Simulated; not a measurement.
Deforming HfTc

```
Hf Tc
1.0
     3.27000    0.00000    0.00000
     0.00000    3.27000    0.00000
     0.00000    0.00000    3.27000
Hf Tc
1 1
Direct
  0.00000 0.00000 0.00000
  0.50000 0.50000 0.50000
```

Atoms are numbered in the order listed.

The cell is COD entry 1523439, as deposited and not checked against the literature; nothing was relaxed.

Spin polarisation is left out, and whether a magnetic state lies lower isn't shown here.

No spin–orbit coupling, which matters for the heavy atoms here.

Level of theory: DFT, PBE, all-electron LAPW, scalar-relativistic.

Settings: a Γ-centred 13×13×13 k mesh, Fermi–Dirac smearing of 0.05 eV, basis error target 0.5 meV/atom, no spin polarisation.

The unchanged cell is at -0.50 GPa, so energy changes include a term −P ΔV where the volume moves.

In a metal, stresses and small energies carry noise from the k mesh.

x, y and z are the Cartesian axes of the cell as listed; fractional coordinates follow a strain, and an engineering shear is twice the off-diagonal strain component.

Task: With this change (z strained by +4 % at fixed volume), what becomes of the energy and stress?

Result: Energy change +24 meV/atom; stress change (xx, yy, zz, yz, xz, xy) 3.89, 3.89, -6.86, 0.00, 0.00, 0.00 GPa, compression positive.

Task: With this change (x and y strained by -4 %, z held), what becomes of the energy and stress?

Result: Energy change +80 meV/atom; stress change (xx, yy, zz, yz, xz, xy) 21.05, 21.05, 11.67, 0.00, 0.00, 0.00 GPa, compression positive.

With atom 1 (Hf) moved by (0.0800, 0.0000, 0.0000) Å: energy change +13 meV/atom; stress change (xx, yy, zz, yz, xz, xy) 0.05, 0.50, 0.50, 0.00, 0.00, 0.00 GPa, compression positive; change of the force on Hf1 (-0.629, 0.000, 0.000) eV/Å.

Task: What force constant does this one finite step give for Hf1 along its displacement (all its periodic images move with it)?

Result: k = −ΔF·u/|u|² = 7.86 eV/Å², so the force pulls the atom back.

Timing: 4 timed runs behind this (inputs of 2 atoms) took 79 s to 3.8 min of wall time each, on one thread of AMD EPYC 7R43 (Zen 3) or Intel Xeon Platinum 8259CL (Skylake/Cascade Lake). Launch command: `dft run input.yaml --threads 1 --pin off --max-ram 2048MiB --backend cpu --events-out ev --progress --plain --runs-dir out`. The hosts were shared with other jobs. The program was a development build.
